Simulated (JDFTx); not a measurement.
The system is SiF4.

```
CELL_PARAMETERS angstrom
-2.67526 2.67036 2.71876
2.70237 -2.65545 2.73097
2.67801 2.65820 -2.70385
ATOMIC_POSITIONS crystal
Si 0.01900 0.00634 0.97946
F 0.32750 0.34149 0.32796
F 0.64654 0.99518 0.99543
F 0.99511 0.94608 0.63028
F 0.01185 0.71091 0.06687
```

Program: JDFTx 1.7.0 (patched build). Alike in all runs: task single point; potentials or basis SG15-PBE-1.2 with smoothed tails; no spin polarisation; cell as given; k mesh 3 × 3 × 3; cutoff (eV) 1361; smearing fermi-dirac 0.05 eV; the mesh is coarse, so values aren't converged.

**Question.** Order these runs on this cell by their band gap on the k mesh, lowest first.
A. level LDA
B. level PBEsol
C. level BLYP

**Answer.** A (6.49 eV), B (6.76 eV), C (6.94 eV).

Caveats: all runs use coarse meshes; the cores of the potentials overlap; an odd mesh through Γ misses points on the zone boundary, where band edges often lie.

Runs at the PBE level aren't shown here.

Wall-clock times with 5 atoms in the input: BLYP single point, 4.9 min; PBEsol single point, 5.3 min; LDA single point, 5.6 min. They ran on one thread of Intel Xeon Platinum 8259CL (Skylake/Cascade Lake). The times give a sense of scale, and aren't a controlled comparison. The hosts were shared with other jobs.
